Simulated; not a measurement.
# Zr8CuSi7O32: course of a relaxation

Computed with DFT PBE, scalar-relativistic, plane waves, PAW. Settings: 420 eV cutoff, 2×2×2 k-mesh, shifted by half a step, Gaussian smearing of 0.01 eV, collinear spin.

What was changed: Cu on a Si site (Wyckoff letter b), charge +0, atoms relaxed at the host's cell.

In a supercell of 48 atoms the defect feels its periodic images.

Command:

```bash
dft run input.yaml --threads 4 --pin off --max-ram 10240MiB --backend cpu --events-out ev --progress --plain --runs-dir out
```

Input:

```yaml
crystal:
  lattice:
    - [0.0, 6.6775196699, -6.0234745525]
    - [-6.6775196699, 0.0, 6.0234745525]
    - [6.6775196699, 0.0, 6.0234745525]
  atoms:
    - { symbol: Zr, position: [0.0, 0.5, 0.5] }
    - { symbol: Zr, position: [0.5, 0.25, 0.75] }
    - { symbol: Zr, position: [0.0, 0.0, 0.0] }
    - { symbol: Zr, position: [0.5, 0.75, 0.25] }
    - { symbol: Zr, position: [0.5, 0.375, 0.375] }
    - { symbol: Zr, position: [0.0, 0.125, 0.625] }
    - { symbol: Zr, position: [0.5, 0.875, 0.875] }
    - { symbol: Zr, position: [0.0, 0.625, 0.125] }
    - { symbol: Cu, position: [0.0, 0.25, 0.25], spin: 2.0 }
    - { symbol: Si, position: [0.5, 0.0, 0.5] }
    - { symbol: Si, position: [0.0, 0.75, 0.75] }
    - { symbol: Si, position: [0.5, 0.5, 0.0] }
    - { symbol: Si, position: [0.0, 0.875, 0.375] }
    - { symbol: Si, position: [0.5, 0.625, 0.625] }
    - { symbol: Si, position: [0.0, 0.375, 0.875] }
    - { symbol: Si, position: [0.5, 0.125, 0.125] }
    - { symbol: O, position: [0.3162401031, 0.8179525756, 0.3179525756] }
    - { symbol: O, position: [0.8162401031, 0.5679525756, 0.5679525756] }
    - { symbol: O, position: [0.3162401031, 0.3179525756, 0.8179525756] }
    - { symbol: O, position: [0.8162401031, 0.0679525756, 0.0679525756] }
    - { symbol: O, position: [0.0, 0.6929525756, 0.3767124725] }
    - { symbol: O, position: [0.5, 0.4429525756, 0.6267124725] }
    - { symbol: O, position: [0.0, 0.1929525756, 0.8767124725] }
    - { symbol: O, position: [0.5, 0.9429525756, 0.1267124725] }
    - { symbol: O, position: [0.0, 0.8767124725, 0.1929525756] }
    - { symbol: O, position: [0.5, 0.6267124725, 0.4429525756] }
    - { symbol: O, position: [0.0, 0.3767124725, 0.6929525756] }
    - { symbol: O, position: [0.5, 0.1267124725, 0.9429525756] }
    - { symbol: O, position: [0.1837598969, 0.2517124725, 0.2517124725] }
    - { symbol: O, position: [0.6837598969, 0.0017124725, 0.5017124725] }
    - { symbol: O, position: [0.1837598969, 0.7517124725, 0.7517124725] }
    - { symbol: O, position: [0.6837598969, 0.5017124725, 0.0017124725] }
    - { symbol: O, position: [0.5, 0.1820474244, 0.4982875275] }
    - { symbol: O, position: [0.0, 0.9320474244, 0.7482875275] }
    - { symbol: O, position: [0.5, 0.6820474244, 0.9982875275] }
    - { symbol: O, position: [0.0, 0.4320474244, 0.2482875275] }
    - { symbol: O, position: [0.1837598969, 0.0570474244, 0.5570474244] }
    - { symbol: O, position: [0.6837598969, 0.8070474244, 0.8070474244] }
    - { symbol: O, position: [0.1837598969, 0.5570474244, 0.0570474244] }
    - { symbol: O, position: [0.6837598969, 0.3070474244, 0.3070474244] }
    - { symbol: O, position: [0.8162401031, 0.8732875275, 0.3732875275] }
    - { symbol: O, position: [0.3162401031, 0.6232875275, 0.6232875275] }
    - { symbol: O, position: [0.8162401031, 0.3732875275, 0.8732875275] }
    - { symbol: O, position: [0.3162401031, 0.1232875275, 0.1232875275] }
    - { symbol: O, position: [0.0, 0.2482875275, 0.4320474244] }
    - { symbol: O, position: [0.5, 0.9982875275, 0.6820474244] }
    - { symbol: O, position: [1.0, 0.7482875275, 0.9320474244] }
    - { symbol: O, position: [0.5, 0.4982875275, 0.1820474244] }
  host:
    lattice:
      - [-3.338759835, 3.338759835, 3.0117372763]
      - [3.338759835, -3.338759835, 3.0117372763]
      - [3.338759835, 3.338759835, -3.0117372763]
    atoms:
      - { symbol: Zr, position: [0.0, 0.0, 0.0] }
      - { symbol: Zr, position: [0.75, 0.25, 0.5] }
      - { symbol: Si, position: [0.5, 0.5, 0.0] }
      - { symbol: Si, position: [0.25, 0.75, 0.5] }
      - { symbol: O, position: [0.1359051513, 0.3196650482, 0.8162401031] }
      - { symbol: O, position: [0.0696650482, 0.753424945, 0.6837598969] }
      - { symbol: O, position: [0.0696650482, 0.3859051513, 0.3162401031] }
      - { symbol: O, position: [0.503424945, 0.3196650482, 0.1837598969] }
      - { symbol: O, position: [0.6803349518, 0.496575055, 0.8162401031] }
      - { symbol: O, position: [0.6140948487, 0.9303349518, 0.6837598969] }
      - { symbol: O, position: [0.246575055, 0.9303349518, 0.3162401031] }
      - { symbol: O, position: [0.6803349518, 0.8640948487, 0.1837598969] }
basis:
  ecutwfc: 420
  xc_grid: 2
kpoints:
  mp_grid: { grid: [2, 2, 2], shift: [0.5, 0.5, 0.5] }
hamiltonian:
  xc: pbe
scf:
  occupations: { method: gaussian, width: 0.01 }
output:
  forces: true
  stress: false
  eigenvalues: true
  populations: true
  charged_corrections:
    defect_position: [0.0, 0.25, 0.25]
    epsilon: [[13.9347, 0.0, 0.0], [0.0, 13.9347, 0.0], [0.0, 0.0, 12.8306]]
  write_density: true
  write_potential: true
  elf: true
  volumetric_format: npy
magnetization:
  spin_polarized: true
relax:
  adjacent_minimum: "off"
  f_tol: 0.025
  max_steps: 45
```

F is the free energy.

Steps:

| step | F − F(1) (eV) | largest force component (eV/Å) |
| --- | --- | --- |
| 1 | 0.0000 | 4.151 |
| 2 | -1.1534 | 1.985 |
| 3 | -1.6027 | 0.431 |
| 4 | -1.5914 | 0.596 |
| 5 | -1.6336 | 0.159 |
| 6 | -1.6390 | 0.013 |
| 7 | -1.6390 | 0.013 |

Relaxed structure:

```xyz
48
Lattice="0.0000 6.6775 -6.0235 -6.6775 0.0000 6.0235 6.6775 0.0000 6.0235" Properties=species:S:1:pos:R:3 pbc="T T T"
Zr    0.0000    0.0000    6.0603
Zr    3.3388    3.3388    3.0117
Zr    0.0000    0.0000   -0.0368
Zr   -3.3388    3.3388    3.0117
Zr    0.0000    3.3662    1.4755
Zr    3.3662    0.0000    4.5479
Zr    0.0000    3.3113    7.4990
Zr   -3.3662    0.0000    4.5479
Cu    0.0000    0.0000    3.0117
Si    3.3388    3.3388    0.0000
Si    0.0000    0.0000    9.0352
Si   -3.3388    3.3388    0.0000
Si   -3.3663    0.0000    7.5522
Si    0.0000    3.3113    4.4947
Si    3.3663    0.0000    7.5522
Si    0.0000    3.3663   -1.5287
O    -3.3674    2.1140    4.9399
O     0.0000    5.4511    1.9369
O     3.3674    2.1140    4.9399
O     0.0000    5.3916   -4.2692
O    -2.1202    0.0000    6.4961
O     1.2270    3.3022    3.4128
O     4.5731    0.0000    6.4431
O    -5.4505    3.3754    3.4128
O    -4.5731    0.0000    6.4431
O    -1.2270    3.3022    3.4128
O     2.1202    0.0000    6.4961
O     5.4505    3.3754    3.4128
O     0.0000    1.2859    1.7543
O     3.3674    4.5635   -1.0835
O     0.0000    1.2264    7.9604
O    -3.3674    4.5635   -1.0835
O     2.1140    3.3674    1.0835
O    -1.2264    0.0000   10.1101
O     2.1140    3.3101    7.1070
O    -1.2859    0.0000    4.2692
O     3.3022    1.2270    2.6107
O     0.0000    4.5573    5.5509
O    -3.3022    1.2270    2.6107
O     0.0000    4.5731   -0.4196
O    -3.3754    5.4505    2.6107
O     0.0000    2.1045    5.6039
O     3.3754    5.4505    2.6107
O     0.0000    2.1202   -0.4726
O     1.2859    0.0000    4.2692
O    -2.1140    3.3101    7.1070
O     1.2264    6.6775    4.0866
O    -2.1140    3.3674    1.0835
```

The run converged. Time: 2.8 min on 4 threads of Intel(R) Xeon(R) CPU @ 2.60GHz (Ice Lake), with other jobs on the host, peak memory 2.7 GiB.